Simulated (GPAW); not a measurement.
ZrPbO3:

```xyz
5
Lattice="4.2089 0.0000 0.0000 0.0000 4.2089 0.0000 0.0000 0.0000 4.2089" Properties=species:S:1:pos:R:3 pbc="T T T"
Pb    2.1045    2.1045    2.1045
Zr    0.0000    0.0000    0.0000
O     0.0000    2.1045    0.0000
O     0.0000    0.0000    2.1045
O     2.1045    0.0000    0.0000
```

The cell is a database's computed one.

Base run:

| Property | Result |
| --- | --- |
| Program | GPAW 26.7.0 |
| Functional | r2SCAN |
| Potentials or basis | GPAW PAW data sets (gpaw-data 1.2.1) |
| Cutoff | 800 eV |
| Basis | pw |
| k mesh | 6 × 6 × 6 |
| Occupations | fermi-dirac, width 0.05 eV |
| Spin | no spin polarisation |

Its results: band gap on the k mesh 2.72 eV, indirect (least direct gap 2.82 eV); pressure -6.4 GPa.

The run is repeated on the same cell with these changes: functional from r2SCAN to LDA; potentials or basis from GPAW PAW data sets (gpaw-data 1.2.1) to the program's PAW data sets (release 1.2.1) made for this functional. What comes out?

Band gap on the k mesh 2.15 eV, indirect (least direct gap 2.29 eV); pressure -12.6 GPa.

Caveats: spin-orbit coupling is left out, which as a rule narrows the gap of such compounds by several tenths of an eV; the PAW data sets were made with another functional, which shifts forces and pressure a little (some runs).

Wall time of the runs with 5 atoms in the input: LDA band structure, 6 min on one thread of AMD EPYC 7R43 (Zen 3); r2SCAN band structure, 11 min on one thread of Intel Xeon Platinum 8259CL (Skylake/Cascade Lake). The times give a sense of scale, and aren't a controlled comparison. The hosts were shared with other jobs.
